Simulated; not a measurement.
# Ti2C (R-3m): notebook

The runs below take Ti2C through relaxation of the atoms, band structure, with PBEsol.

All numbers are computed with an electronic-structure code; they aren't measurements. Logs are shortened: lines on timing, memory, paths and dates and some standing lists are left out, and cuts for length are marked.

## Step 1: The structure

The structure is trigonal, space group R-3m (No. 166). Conventional cell: a = 3.081 Å, b = 3.081 Å, c = 14.441 Å, α = 90.00°, β = 90.00°, γ = 120.00°. Ti (site symmetry 3m) is surrounded by 3 C at 2.11 Å. C (site symmetry -3m) is surrounded by 6 Ti at 2.11 Å.

The cell comes from a database or a generator and needn't be the stable form of this composition.

## Step 2: Relaxation of the atoms, PBEsol, 13.19 Å³/atom

File input.yaml:

```yaml
crystal:
  lattice:
    - [1.5229077308, 0.8587085459, 4.8137698526]
    - [-1.5584886312, 0.9203364731, 4.8137698526]
    - [0.0355809004, -1.7790450191, 4.8137698526]
  atoms:
    - { symbol: Ti, position: [0.75450217, 0.75450217, 0.75450217] }
    - { symbol: Ti, position: [0.24549783, 0.24549783, 0.24549783] }
    - { symbol: C, position: [0.5, 0.5, 0.5] }
hamiltonian:
  xc: pbesol
  pseudopotentials: { kind: paw }
kpoints:
  mp_grid: { grid: [9, 8, 8] }
scf:
  occupations: { method: fermi_dirac, width: 0.05 }
output:
  forces: true
  stress: true
  eigenvalues: true
relax:
  f_tol: 0.01
  max_steps: 40
```

Potentials or basis: built-in PAW.

On the command line:

```console
$ dft run input.yaml --threads 2 --pin off --max-ram 5632MiB --backend cpu --events-out ev --progress --plain --runs-dir out
```

Output:

```text
Warning: output.stress: scf.convergence.dr2_threshold = 1e-7 eV (the SCF's general default) is looser than the 3e-10 eV advised for a printed stress (1e-10 eV for each atom of the cell: 3). What an SCF threshold leaves in a stress goes as its square root, and in the free energy as the threshold itself, and one threshold admits the most on a small cell: of the crystals measured, under no hybrid functional and no lock of the moments, on runs that ended without the residual-converged pass, on stresses that held no estimate of that error, the worst erred by over 100 MPa in a component at 1e-7 eV an atom and by under 5 at 1e-10. Every solve of this run answers to scf.convergence.dr2_threshold, and the tensor of one is reported: a single SCF on the reported geometry and on this run's grids (its basis.xc_grid and basis.ecutrho_ratio typed), with scf.convergence.dr2_threshold at 3e-10 eV or tighter, prints it and tightens no other solve. Else set scf.convergence.dr2_threshold to 3e-10 eV or tighter. The threshold is an SCF's pass mark: one that does not reach it within its budget of iterations ends unconverged, or closes short of it on a stop that the run arms, and scf.convergence.dr2_threshold's page says what that costs each kind of run
Warning: RAYON_NUM_THREADS=2 ignored (pool sized by the plan → 2); use --threads N
basis.fft_grid_basis auto: the FFT boxes are laid along the combinations [[1, 0, -1], [-1, 1, 0], [1, 0, 0]] of the cell's own vectors, 3.028, 3.082 and 5.121 Å long. The dense box has 24×24×36 points. Along the cell's own vectors, as sized, it would have 36×36×36, 2.25 times as many. basis.fft_grid_basis: typed keeps the cell's own vectors: state it where this run's energies or levels are differenced outside the engine with another run's, or held beside a run that keeps those vectors.
Engine: dft, x86_64-unknown-linux-gnu
Pseudopotentials: kind: paw
Pseudopotential: Ti, paw, valence charge 12, recommended cutoff 420 eV (normal), Ti.paw
Pseudopotential: C, paw, valence charge 4, recommended cutoff 420 eV (normal), C.paw
Functional definition: PBEsol
  exchange = pbesol_x
  correlation = pbesol_c
Crystal: 3 atoms, lattice volume = 39.567 Å³
Basis set: ecut = 420 eV, 767 PW (Γ), FFT grids on a1−a3, −a1+a2, a1, exchange–correlation on 48×48×72 points (8 copies of the dense FFT grid, shifted against one another)
Bands: 18, of which v1, the nominal top of the filled ones, is band 14 counted from 1 (13 counted from 0)
Symmetry: 2 space group operations
Space group: P-1 (ITA 2), of the structure as read, at distance tolerance 3.4e-5 Å
k-points: 290 of 576
Non-local potential: Ti, projectors of the file, l = 0: 3, l = 1: 2, l = 2: 3, l = 3: 1
Non-local potential: C, projectors of the file, l = 0: 2, l = 1: 2, l = 2: 1
PAW form: soft (Blöchl's): semilocal exchange-correlation on the pseudo side does not see the compensation charge
PAW frozen core: Ti, regenerated for the run's functional, and the local potential with it (the file was generated under x = pbe(κ = 0.804, μ = 0.2195149727645171), c = pbe(β = 0.06672455060314922))
PAW frozen core: C, regenerated for the run's functional, and the local potential with it (the file was generated under x = pbe(κ = 0.804, μ = 0.2195149727645171), c = pbe(β = 0.06672455060314922))
PAW one-centre angular grid: Ti, 590 points (default); XC on 64 Gauss nodes
PAW one-centre angular grid: C, 110 points (default); XC on 64 Gauss nodes
Initial density: superposition of atomic densities (neutral atoms: chi_scale 0, normalization atom), corrected by the library's trained network
Initial wavefunctions: pseudopotential atomic-orbital guess
Functional: x = pbesol(κ = 0.804, μ = 0.12345679012345678), c = pbesol(β = 0.046)
SCF iter   1: F=—  HF=-5196.582980 eV  |F-HF|=—  |Δ(HF+E_count)|=         —  Δρ=8.82e-3  dr2=2.49e-2  ethr=1.77e-3  ⟨swp⟩=4.2  Hψ=20204  notcnv=0
preconditioner: auto → Kerker (q_TF=auto, 2.575 Å⁻¹)  [metal: Δε(μ)=0.004 eV  Ē_g=5.384 eV  σ=0.050 eV  W_gap=0.02  n_scr=14 (ndim 8)  ℏωp=20.4 eV  f_vac=0.000  D(μ)=1.87/eV (n_scr^D=18)]
SCF iter   2: F=—  HF=-5196.576459 eV  |F-HF|=—  |Δ(HF+E_count)|=   6.52e-3  Δρ=4.60e-3  dr2=9.44e-3  ethr=8.90e-5  ⟨swp⟩=2.0  Hψ=8535  notcnv=0
SCF iter   3: F=—  HF=-5196.573908 eV  |F-HF|=—  |Δ(HF+E_count)|=   2.55e-3  Δρ=9.35e-4  dr2=8.19e-4  ethr=3.37e-5  ⟨swp⟩=2.1  Hψ=6769  notcnv=0
SCF iter   4: F=—  HF=-5196.573751 eV  |F-HF|=—  |Δ(HF+E_count)|=   1.56e-4  Δρ=3.60e-4  dr2=7.03e-5  ethr=2.92e-6  ⟨swp⟩=2.0  Hψ=6855  notcnv=0
SCF iter   5: F=—  HF=-5196.573734 eV  |F-HF|=—  |Δ(HF+E_count)|=   1.76e-5  Δρ=8.10e-5  dr2=3.98e-6  ethr=2.51e-7  ⟨swp⟩=2.0  Hψ=6982  notcnv=0
SCF iter   6: F=-5196.573733 eV  HF=-5196.573733 eV  |F-HF|=5.87e-8  |Δ(HF+E_count)|=   6.08e-7  Δρ=2.11e-5  dr2=1.61e-7  ethr=8.93e-9  ⟨swp⟩=5.1  Hψ=20420  notcnv=0
SCF 1 converged in 6 iterations: F = -5196.573733 eV  dr2 = 1.61e-7
relax step   1: F+E_penalty+E_count = -5196.57373294 eV  Δ(F+E_penalty+E_count) = +0.000e0 eV  max|allowed force component| = 1.802e-1 eV/Å  Δτ_max = 0.0000 Å  (6 SCF iters, dr2 threshold 2.50e-6 eV, accepted)
Initial density: handed on by an earlier stage of this run
Initial wavefunctions: those handed on with the density
iter 1 solved again at ethr=2.21e-5 eV; its pass at ethr=3.10e-3 eV (dr2=6.19e-3 eV) is discarded
SCF iter   1: F=—  HF=-5196.578523 eV  |F-HF|=—  |Δ(HF+E_count)|=         —  Δρ=2.72e-3  dr2=6.02e-3  ethr=2.21e-5  ⟨swp⟩=1.0  Hψ=17667  notcnv=0
preconditioner: auto → Kerker (q_TF=auto, 2.575 Å⁻¹)  [metal: Δε(μ)=0.006 eV  Ē_g=5.390 eV  σ=0.050 eV  W_gap=0.03  n_scr=14 (ndim 8)  ℏωp=20.4 eV  f_vac=0.000  D(μ)=1.94/eV (n_scr^D=22)]
SCF iter   2: F=—  HF=-5196.577565 eV  |F-HF|=—  |Δ(HF+E_count)|=   9.59e-4  Δρ=1.29e-3  dr2=1.74e-3  ethr=2.15e-5  ⟨swp⟩=1.8  Hψ=5641  notcnv=0
SCF iter   3: F=—  HF=-5196.577157 eV  |F-HF|=—  |Δ(HF+E_count)|=   4.07e-4  Δρ=3.41e-4  dr2=1.72e-4  ethr=6.22e-6  ⟨swp⟩=2.0  Hψ=6542  notcnv=0
SCF iter   4: F=—  HF=-5196.577111 eV  |F-HF|=—  |Δ(HF+E_count)|=   4.62e-5  Δρ=1.08e-4  dr2=7.41e-6  ethr=6.13e-7  ⟨swp⟩=2.0  Hψ=6691  notcnv=0
iter 5 did not close the SCF: its close was put off for the readings that it lacked (scf_convergence_deferred on its scf_iter line)
SCF iter   5: F=-5196.577109 eV  HF=-5196.577109 eV  |F-HF|=1.91e-7  |Δ(HF+E_count)|=   2.19e-6  Δρ=3.26e-5  dr2=3.93e-7  ethr=2.65e-8  ⟨swp⟩=2.0  Hψ=6975  notcnv=0
SCF iter   6: F=-5196.577109 eV  HF=-5196.577109 eV  |F-HF|=7.93e-9  |Δ(HF+E_count)|=   7.00e-8  Δρ=6.37e-6  dr2=1.78e-8  ethr=1.40e-9  ⟨swp⟩=2.2  Hψ=16297  notcnv=0
SCF 2 converged in 6 iterations: F = -5196.577109 eV  dr2 = 1.78e-8
relax step   2: F+E_penalty+E_count = -5196.57710896 eV  Δ(F+E_penalty+E_count) = -3.376e-3 eV  max|allowed force component| = 3.755e-2 eV/Å  Δτ_max = 0.0141 Å  (6 SCF iters, dr2 threshold 2.03e-6 eV, accepted)
SCF iter   1: F=—  HF=-5196.577286 eV  |F-HF|=—  |Δ(HF+E_count)|=         —  Δρ=4.71e-4  dr2=1.19e-4  ethr=8.17e-6  ⟨swp⟩=2.0  Hψ=10982  notcnv=0
preconditioner: auto → Kerker (q_TF=auto, 2.575 Å⁻¹)  [metal: Δε(μ)=0.005 eV  Ē_g=5.367 eV  σ=0.050 eV  W_gap=0.02  n_scr=14 (ndim 8)  ℏωp=20.4 eV  f_vac=0.000  D(μ)=1.98/eV (n_scr^D=22)]
SCF iter   2: F=—  HF=-5196.577264 eV  |F-HF|=—  |Δ(HF+E_count)|=   2.15e-5  Δρ=2.26e-4  dr2=3.20e-5  ethr=4.24e-7  ⟨swp⟩=1.0  Hψ=7540  notcnv=0
SCF iter   3: F=—  HF=-5196.577262 eV  |F-HF|=—  |Δ(HF+E_count)|=   2.15e-6  Δρ=4.75e-5  dr2=2.47e-6  ethr=1.14e-7  ⟨swp⟩=2.0  Hψ=6533  notcnv=0
SCF iter   4: F=—  HF=-5196.577261 eV  |F-HF|=—  |Δ(HF+E_count)|=   6.61e-7  Δρ=1.42e-5  dr2=1.63e-7  ethr=8.84e-9  ⟨swp⟩=2.0  Hψ=6676  notcnv=0
iter 5 did not close the SCF: its close was put off for the readings that it lacked (scf_convergence_deferred on its scf_iter line)
SCF iter   5: F=-5196.577261 eV  HF=-5196.577261 eV  |F-HF|=8.40e-9  |Δ(HF+E_count)|=   4.68e-8  Δρ=5.04e-6  dr2=1.26e-8  ethr=5.83e-10  ⟨swp⟩=2.0  Hψ=6868  notcnv=0
SCF iter   6: F=-5196.577261 eV  HF=-5196.577261 eV  |F-HF|=2.68e-10  |Δ(HF+E_count)|=   2.94e-9  Δρ=1.12e-6  dr2=5.00e-10  ethr=4.52e-11  ⟨swp⟩=2.0  Hψ=15687  notcnv=0
SCF 3 converged in 6 iterations: F = -5196.577261 eV  dr2 = 5.00e-10
relax step   3: F+E_penalty+E_count = -5196.57726118 eV  Δ(F+E_penalty+E_count) = -1.522e-4 eV  max|allowed force component| = 6.224e-3 eV/Å  Δτ_max = 0.0028 Å  (6 SCF iters, accepted)
SCF converged after 6 iterations
Free energy (F): -5196.577261 eV
Harris-Foulkes:  -5196.577261 eV  (|F-HF|=2.68e-10)
Internal energy: -5196.561287 eV  (E = F + TS)
E sigma→0 (E₀):  -5196.569274 eV
Entropy (-TS):   -0.015974 eV (-5.325 meV/atom)
Fermi energy:    13.168555 eV
--- Per-component energies (eV) ---
  E_band       = -295.265491
  E_kinetic    = 634.423053
  E_local      = -1778.860726  (includes V_loc(G=0)·N_el)
  E_nonlocal   = 42.607057
  E_hartree    = 728.353543
  E_xc         = -242.903900
  E_vxc        = -304.746905  (∫ρ·V_xc dr)
  E_paw        = -2138.762570  (= ΣΔE_a)
  E_vpaw       = -345.395730  (= ΣTr[D̂ρ^β])
  E_aug_tail   = 0.000258  (compensation charges beyond the density's cutoff)
  E_ewald      = -2441.717869
  E_core_change = 0.299869  (= ΣΔE_core)
  E_smearing   = -0.015974  (= −TS)
  E_closure    = -0.000000  (closes the sum)
  Σ components = -5196.577261   (vs F -5196.577261, Δ=0.00e0)
--- Forces (eV/Å), atoms counted from 1 ---
  atom   1  Ti    -0.00622418     0.00158000    -0.00508835
  atom   2  Ti     0.00622418    -0.00158000     0.00508835
  atom   3  C      0.00000000     0.00000000     0.00000000
  max |Σ_I F_I| component: 0.00e0 eV/Å
--- Stress (GPa, compression-positive) ---
       -4.000888       4.735491      -0.930186
        4.735491      -4.010249       0.089528
       -0.930184       0.089528      -3.040213
  P = ⅓ Tr σ = -3.6838 GPa (-36.838 kbar)
--- Band table (eV; the first three rows and the last of 290) ---
  k-point 0: bands = ["-43.3004", "-43.1941", "-19.9990", "-19.4813", "-19.4548", "-19.4241", "-19.4005", "-19.3701", "1.8251", "8.2877", "10.4029", "10.7460", "11.1543", "13.4824", "13.7946", "14.1868", "15.0577", "15.1899"]
  k-point 1: bands = ["-43.2898", "-43.1913", "-19.9724", "-19.5231", "-19.4809", "-19.4437", "-19.4291", "-19.3927", "2.0396", "8.5713", "9.8721", "10.6346", "11.6234", "13.3562", "13.8269", "14.2892", "14.6083", "15.1739"]
  k-point 2: bands = ["-43.2626", "-43.1863", "-19.9037", "-19.6465", "-19.5575", "-19.5115", "-19.4665", "-19.4233", "2.5589", "9.1505", "9.2801", "10.6909", "11.7383", "12.7798", "13.8294", "14.2421", "14.7234", "15.4731"]
  k-point 289: bands = ["-43.2091", "-43.1905", "-19.8609", "-19.7916", "-19.6167", "-19.5784", "-19.5630", "-19.4797", "3.2739", "8.5761", "10.1238", "10.4810", "11.8794", "12.1074", "13.3853", "15.0785", "15.7499", "15.8995"]
--- Relaxed structure (3 steps of the walk, 3 accepted, 0 SCFs on fresh bases) ---
  F+E_penalty+E_count = -5196.57726118 eV   max|allowed force component| = 6.224e-3 eV/Å
  atoms:
    - { symbol: Ti, position: [0.751201625327697, 0.7588792679643362, 0.7553624610211754] }
    - { symbol: Ti, position: [0.24879837467230292, 0.24112073203566378, 0.2446375389788246] }
    - { symbol: C, position: [0.5, 0.5000000000000001, 0.5] }
```

Wall time 38 s (2 threads of Intel Xeon at 2.50GHz (Skylake/Cascade Lake), shared host); peak memory 0.49 GiB.

Results:

- Free energy: -5196.5773 eV
- Energy gained by relaxing: 1.2 meV/atom
- Ionic steps: 3
- Pressure after relaxing: -3.7 GPa
- Largest force after relaxing: 0.008 eV/Å
- Band gap on the k mesh: none (metal or under the smearing width)

Caveat: the PAW data sets come from PBE, with cores solved anew for the run's functional, which leaves a small shift of forces and pressure; the thresholds are loose for stress.

## Step 3: Relaxation of the atoms, PBEsol, 13.19 Å³/atom

Edit input.yaml of step 2 so:

```diff
@@ -2,5 +2,5 @@
   lattice:
-    - [1.5229077308, 0.8587085459, 4.8137698526]
-    - [-1.5584886312, 0.9203364731, 4.8137698526]
-    - [0.0355809004, -1.7790450191, 4.8137698526]
+    - [1.5318029559, 0.8741155277, 4.8137698526]
+    - [-1.5495934061, 0.9049294913, 4.8137698526]
+    - [0.0177904502, -1.7790450191, 4.8137698526]
   atoms:
```

Potentials or basis: built-in PAW.

On the command line:

```console
$ dft run input.yaml --threads 2 --pin off --max-ram 5632MiB --backend cpu --events-out ev --progress --plain --runs-dir out
```

Run time: 36 s. Hardware: 2 threads of Intel Xeon at 2.50GHz (Skylake/Cascade Lake), shared host; peak memory 0.5 GiB.

Results (log left out):

```yaml
Free_energy: -5196.5945 eV
Energy_gained_by_relaxing: 0.7 meV/atom
Ionic_steps: 3
Pressure_after_relaxing: -3.8 GPa
Largest_force_after_relaxing: 0.007 eV/Å
Band_gap_on_the_k_mesh: none (metal or under the smearing width)
```

Caveat: the PAW data sets come from PBE, with cores solved anew for the run's functional, which leaves a small shift of forces and pressure; the thresholds are loose for stress.

## Step 4: Band structure, PBEsol

File input.yaml:

```yaml
crystal:
  lattice:
    - [1.540698181, 0.8895225095, 4.8137698526]
    - [-1.540698181, 0.8895225095, 4.8137698526]
    - [0.0, -1.7790450191, 4.8137698526]
  atoms:
    - { symbol: Ti, position: [0.75450217, 0.75450217, 0.75450217] }
    - { symbol: Ti, position: [0.24549783, 0.24549783, 0.24549783] }
    - { symbol: C, position: [0.5, 0.5, 0.5] }
hamiltonian:
  xc: pbesol
  pseudopotentials: { kind: paw }
kpoints:
  mp_grid: { grid: [10, 10, 10] }
  band_path:
    path:
      - [[0.0, 0.0, 0.0], [0.5, 0.0, 0.0], [0.5, 0.1894308451, -0.1894308451]]
      - [[0.8105691549, 0.5, 0.1894308451], [0.5, 0.5, 0.5], [0.0, 0.0, 0.0], [0.3447154225, 0.0, -0.3447154225]]
      - [[0.6552845775, 0.3447154225, 0.0], [0.5, 0.5, 0.0], [0.6552845775, 0.6552845775, 0.1894308451], [0.5, 0.5, 0.5]]
      - [[0.5, 0.0, 0.0], [0.8105691549, 0.3447154225, 0.3447154225]]
    npoints: 14
scf:
  occupations: { method: fermi_dirac, width: 0.05 }
  n_extra_bands: 7
output:
  forces: true
  stress: true
  eigenvalues: true
  fatbands: true
```

On the command line:

```console
$ dft run input.yaml --threads 2 --pin off --max-ram 5632MiB --backend cpu --events-out ev --progress --plain --runs-dir out
```

Run time: 9.3 s. Hardware: 2 threads of Intel Xeon at 2.50GHz (Skylake/Cascade Lake), shared host; peak memory 0.4 GiB.

The run converged. Its results:

```yaml
Free_energy: -5196.5947 eV
Pressure: -4.6 GPa
Largest_force: 0.188 eV/Å
Band_gap_on_the_k_mesh: none (metal or under the smearing width)
```

Forces on the atoms (eV/Å):
```
Ti   0.000  0.000  0.188
Ti   0.000  0.000 -0.188
C    0.000  0.000  0.000
```

Stress tensor (GPa, compression positive):
```
-4.86  0.00  0.00
 0.00 -4.86  0.00
 0.00  0.00 -4.19
```

Levels at the corners of the path, in eV from the Fermi level:
| point | band 10 | band 11 | band 12 | band 13 | band 14 | band 15 | band 16 | band 17 | band 18 | band 19 |
| --- | --- | --- | --- | --- | --- | --- | --- | --- | --- | --- |
| Γ | -4.86 | -2.55 | -2.55 | -2.03 | 0.48 | 0.48 | 1.00 | 1.94 | 1.94 | 3.01 |
| L | -4.69 | -3.00 | -2.45 | -1.28 | -0.96 | 0.12 | 1.84 | 2.69 | 2.85 | 3.12 |
| B1 | -4.04 | -3.84 | -2.81 | -0.96 | -0.55 | 0.52 | 1.24 | 2.36 | 2.68 | 3.14 |
| B | -4.04 | -3.84 | -2.81 | -0.96 | -0.55 | 0.52 | 1.24 | 2.36 | 2.68 | 3.14 |
| Z | -5.66 | -2.40 | -2.40 | -0.89 | 0.13 | 0.85 | 0.85 | 1.76 | 1.76 | 2.09 |
| Γ | -4.86 | -2.55 | -2.55 | -2.03 | 0.48 | 0.48 | 1.00 | 1.94 | 1.94 | 3.01 |
| X | -4.01 | -3.86 | -2.80 | -0.99 | -0.52 | 0.53 | 1.13 | 2.37 | 2.80 | 3.01 |
| Q | -4.01 | -3.86 | -2.80 | -0.99 | -0.52 | 0.53 | 1.13 | 2.37 | 2.80 | 3.01 |
| F | -5.05 | -2.86 | -2.61 | -1.67 | -0.88 | 0.88 | 2.48 | 2.87 | 3.05 | 3.39 |
| P1 | -4.92 | -2.92 | -2.57 | -1.56 | -0.97 | 0.58 | 2.43 | 2.78 | 3.03 | 3.22 |
| Z | -5.66 | -2.40 | -2.40 | -0.89 | 0.13 | 0.85 | 0.85 | 1.76 | 1.76 | 2.09 |
| L | -4.69 | -3.00 | -2.45 | -1.28 | -0.96 | 0.12 | 1.84 | 2.69 | 2.85 | 3.12 |
| P | -4.92 | -2.92 | -2.57 | -1.56 | -0.97 | 0.58 | 2.43 | 2.78 | 3.03 | 3.22 |

Caveat: the PAW data sets come from PBE, with cores solved anew for the run's functional, which leaves a small shift of forces and pressure.
